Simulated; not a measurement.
## AlGaN2: pressure coefficient of the gap from its deformation potential

Level of theory: DFT PBE, scalar-relativistic, plane waves, PAW. Cutoff 420 eV, mesh 8×8×6 in the first runs.

The relaxed cell is P-4m2 with a = 3.168 Å, c = 4.463 Å. An equation of state gives B0 = 182.4 GPa at V0 = 11.201 Å³/atom, and gaps on the k mesh of 2.866 eV at 10.864 Å³/atom, 2.645 eV at 11.200 Å³/atom, 2.434 eV at 11.536 Å³/atom.

Task: Predict dE_g/dP at zero pressure, and compare with cells relaxed under pressure.

Result: A parabola in ln V through the three points has the slope a = dE_g/d ln V = -7.20 eV at V0. Since dP = −B d ln V, dE_g/dP = −a/B = 39.5 meV/GPa. Separate runs under pressure gave gaps (over the zone) of 2.564 eV at -2.03 GPa, 2.645 eV at 0.00 GPa, 2.724 eV at 2.05 GPa, a slope of 39.4 meV/GPa at zero. The two routes agree within 0.1 meV/GPa. Compression widens this gap. Pressure coefficients of semilocal functionals are as a rule better than their gaps.

Time and hardware: 20 of the runs behind this (inputs of 4 atoms) needed 8.5 to 32 s of wall time each (median 12 s), on one thread of Arm Neoverse V1 or Arm Neoverse V2. The hosts were shared with other jobs. The program was a development build.
